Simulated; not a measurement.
# How much do the gradients of LiNbO3 depend on the method?

Cell: a structure deposited in the COD, ions relaxed with PBE at fixed cell.

```cif
data_LiNbO3
_symmetry_space_group_name_H-M 'R-3c:H'
_symmetry_Int_Tables_number 167
_cell_length_a 5.1378
_cell_length_b 5.1378
_cell_length_c 13.4987
_cell_angle_alpha 90.000
_cell_angle_beta 90.000
_cell_angle_gamma 120.000
loop_
_atom_site_label
_atom_site_type_symbol
_atom_site_symmetry_multiplicity
_atom_site_Wyckoff_symbol
_atom_site_fract_x
_atom_site_fract_y
_atom_site_fract_z
Li Li 6 a 0.0000 0.0000 0.2500
Nb Nb 6 b 0.0000 0.0000 0.0000
O O 18 e 0.0382 0.3333 0.0833
```

One atom of each set is listed; the run and its k-mesh use a cell of 10 atoms with edges of 5.39, 5.39, 5.39 Å.

First run. The numbers come from a DFT calculation (PBE, plane waves and PAW, scalar-relativistic, 420 eV cutoff, Γ-centred 7×7×7 k-points, Fermi–Dirac smearing 0.02 eV).

| site | V_zz (10²¹ V/m²) | η |
| --- | --- | --- |
| Li | 0.27 | 0.00 |
| Nb | 0.22 | 0.00 |
| O | 0.78 | 0.65 |

Second run. The same atoms and settings, except that the functional is LDA.

(1) Given the first result, estimate the second.

Results:

(1) 

```tsv
site	V_zz	η	change of V_zz
Li	0.27	0.00	0.00
Nb	0.20	0.00	-0.02
O	-0.54	0.65	–
```

The largest change of V_zz along a kept axis is on Nb, from 0.22 to 0.20. The whole tensor moves most on O, by 0.34 along its most changed direction. On O the largest principal value lies along another axis in the second run, so the two V_zz can't be compared directly.

This high-symmetry form of LiNbO3 is unstable when cold, to polar shifts of Li and Nb. The symmetry of the cell holds that distortion back, wholly or in part, and it would change the field gradients, the more the larger the distortion. Without spin–orbit coupling (the program notes it for Nb) the gradients can shift by some per cent, and by up to a factor of two, as the program warns.
For the first run: At this cell the PBE pressure is 9 GPa, so with PBE the cell would grow if it were relaxed. With these PAW files V_zz is typically within 2 to 3 % of all-electron values, but misses above 10 % occur on Li.

Time and hardware: of two timed runs behind this (inputs of 10 atoms), the shorter needed 4.5 s of wall time and the longer 8.9 s, on 4 threads of Arm Neoverse V1. Launch command: `dft run input.yaml --threads 4 --pin off --max-ram 8192MiB --backend cpu --events-out ev --progress --plain --runs-dir out`. The hosts were shared, so the times are rough. The program was a development build.
